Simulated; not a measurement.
**ScF3: the cell at several levels of theory**

One table from this session's results is given with a row withheld; the runs are named, their logs left out.

Program: an electronic-structure code. PAW datasets, plane waves, zero pressure. Computed at 0 K without zero-point motion; spin polarisation is off.

**The system as given**

Space group Pm-3m (No. 221), cubic; conventional cell a = 4.012 Å, 16.15 Å³ an atom. Around Sc lie 6 F at 2.01 Å; around F lie 2 Sc at 2.01 Å.

The structure in full:

```
Sc F
1.0
     4.01245    0.00000    0.00000
     0.00000    4.01245    0.00000
     0.00000    0.00000    4.01245
Sc F
1 3
Cartesian
  0.0000 0.0000 0.0000
  2.0062 0.0000 0.0000
  0.0000 2.0062 0.0000
  0.0000 0.0000 2.0062
```

The first run:

input.yaml reads:

```yaml
crystal:
  lattice:
    - [4.01245, 0.0, 0.0]
    - [0.0, 4.01245, 0.0]
    - [0.0, 0.0, 4.01245]
  atoms:
    - { symbol: Sc, position: [0.0, 0.0, 0.0] }
    - { symbol: F, position: [0.5, 0.0, 0.0] }
    - { symbol: F, position: [0.0, 0.5, 0.0] }
    - { symbol: F, position: [0.0, 0.0, 0.5] }
kpoints:
  mp_grid: { grid: [6, 6, 6] }
hamiltonian:
  xc: pbe
scf:
  occupations: { method: fermi_dirac, width: 0.02 }
relax:
  f_tol: 0.005
  cell: {}
output:
  write_density: true
  write_potential: true
  elf: true
  volumetric_format: npy
```

The run is started by

```
> dft run input.yaml --threads 4 --pin off --max-ram 7372MiB --backend cpu --events-out ev --progress --plain --runs-dir out
```

Among the steps run: Relaxing with PBE; Relaxation with r2SCAN; Relaxation with PBEsol; LDA: cell and atoms; Relaxing with HSE06.

One table of the session follows, with a row left open; its other results are not shown here.

It belongs to the step «The cells side by side». 

| level | a (Å) | volume (Å³/atom) |
| --- | --- | --- |
| PBE | 4.062 | 16.761 |
| r2SCAN | 4.030 | 16.360 |
| PBEsol | ? | ? |
| LDA | 3.973 | 15.680 |
| HSE06 | 4.034 | 16.411 |

Q: Estimate the row for PBEsol from the others.

The run gave: a (Å): 4.021; volume (Å³/atom): 16.247. In the column «a (Å)» it lies between LDA (3.973) and r2SCAN (4.030).

The first relaxation changed the volume by +3.8 % from the start. The volume runs from LDA (least) to PBE (most), a spread of 6.9 %, or 2.2 % in length if all axes shared it alike. The meshes differ: PBE 6×6×6, r2SCAN 6×6×6, PBEsol 6×6×6, LDA 6×6×6, HSE06 4×4×4.

Wall times with 4 atoms in the input: PBE relaxation, 4.6 s; PBEsol relaxation, 4.8 s; LDA relaxation, 4.9 s; r2SCAN relaxation, 5.7 s; HSE06 relaxation, 38 s. They ran on 4 threads of Intel Xeon Platinum 8259CL (Skylake/Cascade Lake). The times give a sense of scale, and aren't a controlled comparison. The hosts were shared, and the program was a development build.
